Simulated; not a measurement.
**LiBr: the gap against volume**

LiBr, P6_3mc, a = 4.189 Å, c = 6.750 Å. This isn't the usual stable structure of the compound. The program: PBE, PAW, 420 eV, Γ-centred 6×6×4 mesh on 4 atoms, Gaussian smearing 0.02 eV; no spin polarisation. Shape and atoms are relaxed at each volume; x = ln(V/V0) with V0 = 25.648 Å³/atom. The gap is read at the mesh points alone.

| x | gap y (eV) |
| --- | --- |
| -0.1278 | 5.261 |
| -0.0943 | ? |
| -0.0619 | 5.078 |
| -0.0305 | 4.995 |
| 0.0000 | 4.917 |
| 0.0296 | 4.844 |
| 0.0583 | 4.775 |
| 0.0953 | 4.689 |

Q: Fit a straight line to the other rows, give the volume deformation potential of the gap and its pressure coefficient, and predict the missing gap. B0 = 19.4 GPa.

A: Means x = -0.005286, y = 4.9370; Σ(Δx)² = 0.03426, ΣΔxΔy = -0.08774; the slope is their ratio. y = 4.9235 − 2.5612 x. The slope is the deformation potential a = dE_g/d ln V = -2.56 eV, and dE_g/dP = −a/B0 = 132 meV/GPa. At x = -0.0943 the fit asked for gives 5.165 eV. The run gave 5.166 eV, so the fit is 0.001 eV too low, within the rms miss on the fitted rows (0.007 eV).

Spin-orbit coupling is left out; it would lift a valence top of Br p states by 0.1 to 0.15 eV. Semilocal functionals give gaps under the measured ones; changes of the gap mostly carry over better.

Wall time of the runs with 4 atoms in the input, where recorded: PBE cell relaxation, 4 s on 2 threads of Intel Xeon Platinum 8559C (Emerald Rapids); PBE fixed-volume relaxation (7 runs), 4.9 to 6.4 s each on one thread (processor not recorded). The times give a sense of scale, and aren't a controlled comparison. Some hosts were shared with other jobs. The program was a development build.
